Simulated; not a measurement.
**ScPt (Pm-3m): electronic heat capacity and spin susceptibility from the density of states**

The calculation used DFT r2SCAN, scalar-relativistic, plane waves, PAW.

Cutoff 500 eV; k points 14×14×14 on the computed 2-atom cell (Γ-centred); Gaussian smearing, width 0.10 eV; no spin polarisation.

Relaxed cell: Pm-3m, a = 3.284 Å, b = 3.284 Å, c = 3.284 Å, α = 90.00°, β = 90.00°, γ = 90.00°, 2 atoms in the primitive cell. Whether it is the stable form of this composition wasn't checked.

The density of states at the Fermi level is 1.114 states/eV in the cell of 2 atoms (1 formula unit; both spins, tetrahedra on a 21×21×21 mesh).

What Sommerfeld coefficient and Pauli susceptibility does this give?

Per formula unit N(E_F) = 1.114 states/eV. γ = (π²/3) k_B² N(E_F) N_A = 2.357 mJ/(mol K²) per state/eV, so γ = 2.6 mJ/(mol K²), a mole of formula units. χ_P = μ_B² N(E_F) N_A = 3.23×10⁻⁵ emu/mol per state/eV gives 3.6×10⁻⁵ emu/mol. This is the bare band result: a measured γ of the same phase is as a rule larger by a factor 1 + λ from phonons and spin fluctuations, the spin part of χ is larger by the Stoner factor, and a measured χ also holds orbital and core terms. N(E_F) at one energy is sensitive to the mesh where the density of states has sharp peaks.

Spin-orbit coupling is left out, which matters for the bands of heavy elements.

Cost: 1 run of about 0.44 core-minutes, on Arm Neoverse V2 (shared hosts).